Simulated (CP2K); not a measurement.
## Al2O3 in CP2K: the effect of functional

The system is Al2O3.

```
CELL_PARAMETERS angstrom
2.88432 0.00000 0.00000
0.00000 4.99580 0.00000
0.00000 0.00000 9.33675
ATOMIC_POSITIONS crystal
Al 0.03946 0.07365 0.20937
Al 0.49562 0.49182 0.14340
Al 0.99562 0.99182 0.84341
Al 0.49562 0.49182 0.84341
O 0.99562 0.32515 0.21572
O 0.49562 0.82515 0.21572
O 0.49562 0.15848 0.99340
O 0.99562 0.65848 0.99340
O 0.99562 0.32515 0.77109
O 0.49562 0.82515 0.77109
```

The cell comes from a database or a generator and needn't be the stable form of this composition.

The cell isn't the ideal one: atom 1 moved 0.75 Å.

Alike in all runs:

* Program: CP2K 2026.2
* Task: atomic charges
* Potentials or basis: POTENTIAL_UZH Al GTH-PBE-q3, O GTH-PBE-q6; DZVP-MOLOPT-PBE-GTH basis
* Density cutoff: 11565 eV
* k mesh: 7 × 4 × 3
* Occupations: fermi-dirac, width 0.05 eV
* Spin: no spin polarisation

```tsv
functional	gap on the mesh (eV)
LDA	2.01
PBEsol	2.06
vdW-DF-cx	1.97
BEEF-vdW	1.96
OLYP	?
M06-L	2.53
```

Task: What does the run with functional OLYP give?

Result: gap on the mesh 2.18 eV.

Caveats: an odd mesh through Γ misses points on the zone boundary, where band edges often lie; the basis of atomic orbitals isn't converged, which shifts pressures, moduli and gaps.

Runs at the PBE level aren't shown here.

Timing: 6 timed runs behind this (inputs of 10 atoms) took 77 s to 3.5 min of wall time each (median 92 s), on one thread of Arm Neoverse V2. Launch command: `OMP_NUM_THREADS=1 cp2k.psmp -i al2o3_charges.inp -o al2o3_charges.out`. The hosts were shared with other jobs, which can slow a run.
